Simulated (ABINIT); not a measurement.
Runs of ABINIT 10.8.3 (patched build) on NiO2. Symmetry: P-3m1, No. 164, trigonal system. Conventional cell: a = 2.799 Å, b = 2.799 Å, c = 4.618 Å, α = 90.00°, β = 90.00°, γ = 120.00°. Around Ni (site symmetry -3m) lie 6 O at 1.88 Å. Around O (site symmetry 3m) lie 3 Ni at 1.88 Å. The cell comes from a database or a generator and needn't be the stable form of this composition.

```csv
U,gap on the mesh (eV),pressure (GPa),moment (μB),largest force (eV/Å)
Ni d U = 2 eV,1.27,(b),0.00,(d)
Ni d U = 4 eV,1.46,-4.4,0.00,0.38
Ni d U = 6 eV,1.53,-4.6,0.00,0.37
Ni d U = 0 eV,0.89,(a),0.00,(c)
```

Alike in all rows: task single point; level PBEsol+U; potentials or basis JTH PAW PBE v2.0; spin collinear, ferromagnetic start; cell as given; k mesh 7 × 7 × 4; cutoff (eV) 1116; smearing fermi-dirac 0.05 eV.

**Question.** Fill in the values left out.

**Answer.** (a) -3.9; (b) -4.2; (c) 0.43; (d) 0.40.

Caveats: the PAW data sets were made with another functional, which shifts forces and pressure a little; an odd mesh through Γ misses points on the zone boundary, where band edges often lie.

Run times: 4 timed runs behind this (PBEsol+U single point; inputs of 3 atoms) took 3 to 4.5 min of wall time each, on one thread of AMD EPYC 7R43 (Zen 3). Launch command: `abinit run.abi > log 2>&1`. The hosts were shared with other jobs, which can slow a run.
